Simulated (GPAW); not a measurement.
**HfN: relaxation of cell and atoms with LDA**

Crystal: HfN.

```
Hf N
1.0
     0.00000    2.25600    2.25600
     2.25600    0.00000    2.25600
     2.25600    2.25600    0.00000
Hf N
1 1
Direct
  0.00000 0.00000 0.00000
  0.50000 0.50000 0.50000
```

```yaml
Program: GPAW 26.7.0
Task: relaxation of cell and atoms
Functional: LDA
Potentials_or_basis: the program's PAW data sets (release 1.2.1) made for this functional
Cutoff: 800 eV
Basis: pw
k_mesh: 10 × 10 × 10
Occupations: fermi-dirac, width 0.05 eV
Spin: no spin polarisation
Maxiter: 150
Optimizer: BFGS
Fmax: 0.01 eV/Å
Max_steps: 40
Convergence: density=1e-05 forces=0.0001
```

```yaml
Relaxed_volume: 11.13 Å³/atom
Relaxed_cell: a = 3.158 Å, b = 3.158 Å, c = 3.158 Å, α = 60.00°, β = 60.00°, γ = 60.00°
Space_group_after_relaxing_to_0.05_Å: Fm-3m (No. 225)
Energy_gained_by_relaxing: 8.7 meV/atom
Ionic_steps: 4
Pressure_after_relaxing: 0.0 GPa
Band_gap_on_the_k_mesh: none (metal or under the smearing width)
```

The path:
| step | energy change (eV) | largest force (eV/Å) | pressure (GPa) | volume (Å³) |
| --- | --- | --- | --- | --- |
| 1 | 0.0000 | 0.0000 | -8.95 | 22.96 |
| 2 | -0.0126 | 0.0000 | -5.13 | 22.65 |
| 3 | -0.0172 | 0.0000 | 0.20 | 22.25 |
| 4 | -0.0173 | 0.0000 | 0.00 | 22.26 |

Final structure:
```cif
data_structure
_symmetry_space_group_name_H-M 'P 1'
_symmetry_Int_Tables_number 1
_cell_length_a 3.1577
_cell_length_b 3.1577
_cell_length_c 3.1577
_cell_angle_alpha 60.000
_cell_angle_beta 60.000
_cell_angle_gamma 60.000
_cell_volume 22.26
loop_
_atom_site_label
_atom_site_type_symbol
_atom_site_fract_x
_atom_site_fract_y
_atom_site_fract_z
_atom_site_occupancy
Hf1 Hf 0.00000 0.00000 0.00000 1
N1 N 0.50000 0.50000 0.50000 1
```

Levels at points of the mesh, in eV from the Fermi level:
```tsv
k point	band 6	band 7	band 8	band 9	band 10	band 11	band 12	band 13
(0.00, 0.00, 0.00)	-3.02	-3.02	-3.02	-0.45	-0.45	-0.45	1.94	1.94
(0.50, 0.50, 0.00)	-5.38	-4.01	-3.68	-3.68	4.17	5.70	5.70	6.03
(0.50, 0.50, 0.50)	-9.09	-6.38	-6.38	3.38	3.79	3.79	4.71	9.15
```

Run time: 78 s on 1 thread of Arm Neoverse V1, on a shared host, peak memory 0.23 GiB.

Caveat: the real-space grid changes only in steps as the cell moves. LDA usually gives volumes a few per cent too small.
